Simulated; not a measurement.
Theory: DFT PBE, scalar-relativistic, plane waves, PAW. Cutoff 420 eV, Γ-centred meshes of about 0.25 Å⁻¹ or finer for metals and 0.3 Å⁻¹ for insulators (2π included), Gaussian smearing. No spin polarisation.

Relaxed structures of SiB₆, with energies over the first row. Coordination counts B atoms around Si (those within 1.25 times the shortest such distance or 1.15 times the sum of covalent radii; the shortest distance is added where it is long for a bond).

| # | form | sites | V (Å³/atom) | coordination | ΔE (meV/atom) |
| --- | --- | --- | --- | --- | --- |
| 1 | Pm-3m | Si 1a; B 6f | 10.1 | Si 24 from 3.0 Å | 0 |
| 2 | P6/mmm | Si 1a; B 6i | 9.3 | Si 12 | 97 |
| 3 | P6/mmm | Si 1a; B 6m | 8.5 | Si 12 | 150 |
| 4 | Cmmm | Si 2a; B 8m, 4i | 8.7 | Si 10 | 160 |

A further structure, relaxed alike:

```cif
data_structure
_symmetry_space_group_name_H-M 'P 1'
_symmetry_Int_Tables_number 1
_cell_length_a 3.3578
_cell_length_b 3.3578
_cell_length_c 5.8950
_cell_angle_alpha 90.000
_cell_angle_beta 90.000
_cell_angle_gamma 120.667
_cell_volume 57.17
loop_
_atom_site_label
_atom_site_type_symbol
_atom_site_fract_x
_atom_site_fract_y
_atom_site_fract_z
_atom_site_occupancy
Si1 Si 0.50000 0.50000 0.50000 1
B1 B 0.00000 0.50000 0.25897 1
B2 B 0.50000 0.00000 0.74103 1
B3 B 0.50000 0.00000 0.25897 1
B4 B 0.00000 0.50000 0.74103 1
B5 B 0.33707 0.66293 0.00000 1
B6 B 0.66293 0.33707 0.00000 1
```

Q: Where does it fall in the ranking, and at what energy?

A: It falls between rows 1 and 2, 41 meV/atom above row 1, with space group Cmmm (No. 65) and 8.2 Å³/atom. Counting B atoms around Si, this cell has Si 8 and row 1 has Si 24 from 3.0 Å. This cell holds B–B nets (shortest 1.66 Å); row 1 holds B–B bonds in all directions (shortest 1.65 Å). Si has 8 B at 2.20 Å; B on a site of symmetry 2 is surrounded by 2 B at 1.66 Å, 2 B at 1.81 Å and 2 Si at 2.20 Å; B on a site of symmetry m2m is surrounded by 7 B at 1.81–1.95 Å.

Even the lowest cell shown lies +0.45 eV/atom against the elements' standard structures at this level. The k mesh leaves some 4 meV/atom of noise in the energy of each metallic cell. Weakly bound directions are ill-defined at this level, which has no dispersion term (P6/mmm at 9.3 Å³/atom), and this can change margins and order among such cells. With atoms moved at random, row 2 ended within 5 meV/atom of its own energy, in a cell of lower symmetry. With atoms moved at random, row 1 (by 151 meV/atom) fell into a lower structure and the further cell came back. Row 3 and row 4 had no clear such test and can be saddle points. Row 1 has the structure into which a cell as deposited in COD relaxes. Some candidate types were left out of the draw beforehand, so a known form may be missing.

Wall time of the runs, where recorded: PBE cell relaxation (9 runs, 7 atoms), 8.3 to 64 s each on one thread; PBE phonon run, 2.4 min on 3 threads. They ran on Intel Xeon at 2.7 GHz. Launch command of the longest: `dft run input.yaml --threads 3 --pin off --max-ram 7680MiB --backend cpu --events-out ev --progress --plain --runs-dir out`. This isn't a like-for-like benchmark. The hosts were shared, and the program was a development build.
